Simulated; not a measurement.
## CaF2: moving Ca off its site

CaF2, P4/mmm, a = 3.747 Å, c = 3.020 Å. This isn't the usual stable structure of the compound. The program: PBE, PAW, 420 eV, Γ-centred 6×6×8 mesh on 3 atoms, Gaussian smearing 0.05 eV; no spin polarisation.

```
Ca F
1.0
     3.74710    0.00000    0.00000
     0.00000    3.74710    0.00000
     0.00000    0.00000    3.01960
Ca F
1 2
Direct
  0.00000 0.00000 0.50000
  0.00000 0.50000 0.00000
  0.50000 0.00000 0.00000
```

Atom 1 (Ca) moves by x along the unit vector (0.000, 0.000, 1.000), with its periodic images; all else is held. y is the free energy of the cell over the start, F the force along the path summed over the moved atoms. Symmetry makes y even in x.

```tsv
x (Å)	y (meV)	F (eV/Å)
-0.200	58.81	0.61
-0.100	?	?
0.000	0.00	0.00
0.025	0.88	-0.07
0.050	3.52	-0.14
0.075	7.95	-0.21
0.125	22.36	-0.36
0.150	32.45	-0.44
0.175	44.57	-0.53
```

**Question.** Fit y = c2 x² + c4 x⁴ to the energies of the other rows, give the force constant, and predict energy and force of the missing row.

**Answer.** Least squares on the rows shown. y = 1405.8 x² + 1611.9 x⁴. The force constant is 2 c2 = 2.81 eV/Å² (for all images moving together, not for a lone atom). The force −dy/dx at the missing row is 0.29 eV/Å (computed 0.29). At x = -0.100 the fit asked for gives 14.22 meV. The run gave 14.21 meV, so the fit is 0.01 meV too high, a small miss on the scale of the series.

Cost: 9 runs of about 1.2 core-minutes in all, on AMD EPYC 7571 (shared hosts).